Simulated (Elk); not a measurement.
Runs of Elk 11.2.3 (patched build) on Al. Symmetry: Fm-3m, No. 225, cubic system. Conventional cell: a = 4.050 Å, b = 4.050 Å, c = 4.050 Å, α = 90.00°, β = 90.00°, γ = 90.00°. Al (site symmetry m-3m) is surrounded by 12 Al at 2.86 Å. 

```tsv
task	level	potentials or basis	k mesh	local orbitals added to the species files	tasks	gmaxvr	lmaxapw	nempty	rgkmax	mesh quality	gap on the mesh (eV)	V0 of scaled cells (Å³/atom)	B0 (GPa)
single point	PBE	APW+lo	11 × 11 × 11	["Al d"]	[0]	14	9	8	8	not flagged	none	-	-
single point	PBE	APW+lo with extra local orbitals	11 × 11 × 11	-	[0, 33, 43, 53]	16	10	8	8	not flagged	none	-	-
single point	B3LYP	APW+lo	6 × 6 × 6	["Al d"]	[0, 5]	14	9	6	8	coarse	none	-	-
equation of state	LDA	APW+lo converged	11 × 11 × 11	["Al d"]	-	20	10	8	10	not flagged	-	(a)	85
single point	PBE	APW+lo converged	11 × 11 × 11	["Al d"]	[0, 33, 43, 53]	20	10	8	10	not flagged	none	-	-
equation of state	PBE	APW+lo converged	11 × 11 × 11	["Al d"]	-	20	10	8	10	not flagged	-	16.51	79
```

Alike in all rows: no spin polarisation; cell as given; smearing fermi-dirac 0.05 eV.

Task: Fill in the values left out.

Result: (a) 15.83.

Caveats: some runs use coarse meshes; totals and gaps of exact exchange converge slowly with the mesh (some runs).

A k mesh can miss the band edges.

A gap of «none» marks a metal or a gap under the smearing width.

Not every run made on this cell is shown here.

Wall times: PBE single point (4 runs), 2.2 to 43 s each on 4 threads; LDA equation of state, 54 s on 4 threads; B3LYP single point, 9.6 min on 2 threads. They ran on various Arm Neoverse processors. Launch command of the longest: `OMP_NUM_THREADS=2 elk`. This isn't a like-for-like benchmark. The hosts were shared with other jobs, which can slow a run.
